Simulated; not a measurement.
## Nb2CS2: constraining the magnetisation

The cell (5 atoms) is Nb2CS2 as an experimental structure (space group P-3m1). Source: COD entry 1532142; it may be a high-temperature, high-pressure or metastable form.

```yaml
crystal:
  lattice:
    - [3.26900, 0.00000, 0.00000]
    - [-1.63450, 2.83104, 0.00000]
    - [0.00000, 0.00000, 8.54700]
  atoms:
    - { symbol: Nb, position: [0.33333, 0.66667, 0.14100] }
    - { symbol: Nb, position: [0.66667, 0.33333, 0.85900] }
    - { symbol: S, position: [0.33333, 0.66667, 0.66700] }
    - { symbol: S, position: [0.66667, 0.33333, 0.33300] }
    - { symbol: C, position: [0.00000, 0.00000, 0.00000] }
```

Site labels below count the atoms in this order, from 1.

The calculation used an electronic-structure code, DFT, PBE+U, PAW, plane waves, scalar-relativistic.

```yaml
Hubbard_term_Dudarev_form: U − J = 3.1 eV on Nb d, on Löwdin-orthonormalised all-electron atomic orbitals
Plane-wave_cutoff: 420 eV
k-point_mesh: 8×8×3 (Γ-centred)
Occupations: Fermi–Dirac smearing, 0.05 eV
```

Moments by site are taken inside atomic spheres; the rest lies between them.

A static U favours moments and orbital order; the result depends on U and need not be the measured state.

For a metal this mesh leaves errors of several meV/atom.

Each run fixes N↑ − N↓ and starts with that moment spread in parallel over the Nb atoms; no search for lower states follows. F is the free energy per cell, and F(lowest) that of the lowest run, the runs with a free moment included. A row is the solution that its start led to, not a proven minimum at that M. The run at M = 0 starts without moments and gives the spin-unpolarised solution; a state with cancelling moments wasn't tried, and may lie lower.

The run at M = 0.60 μB took 4.3 s on 2 threads of Arm Neoverse V2, on a shared host, peak memory 0.45 GiB.

| fixed M (μB/cell) | F − F(lowest) (meV/cell) | moments of Nb1 Nb2 (μB) |
| --- | --- | --- |
| 0.00 | 0 | 0.00 0.00 |
| 0.15 | ? | ? |
| 0.30 | 20 | 0.06 0.06 |
| 0.45 | 50 | 0.09 0.09 |
| 0.60 | 88 | 0.13 0.13 |
| 0.75 | 134 | 0.17 0.17 |
| 0.90 | 184 | 0.21 0.21 |
| 1.05 | ? | ? |
| 1.20 | 308 | 0.28 0.28 |

Fill in the row for M = 0.15 μB.

4 meV; moments Nb1 0.03, Nb2 0.03 μB.

Fill in the row for M = 1.05 μB.

241 meV; moments Nb1 0.24, Nb2 0.24 μB.

With the constraint released: “parallel moments, free total moment [Nb1 1.00, Nb2 1.00 μB]” ends at 0.00 μB, 0 meV; “parallel moments scaled by 0.1, free total moment [Nb1 0.10, Nb2 0.10 μB]” ends at 0.00 μB, 0 meV.
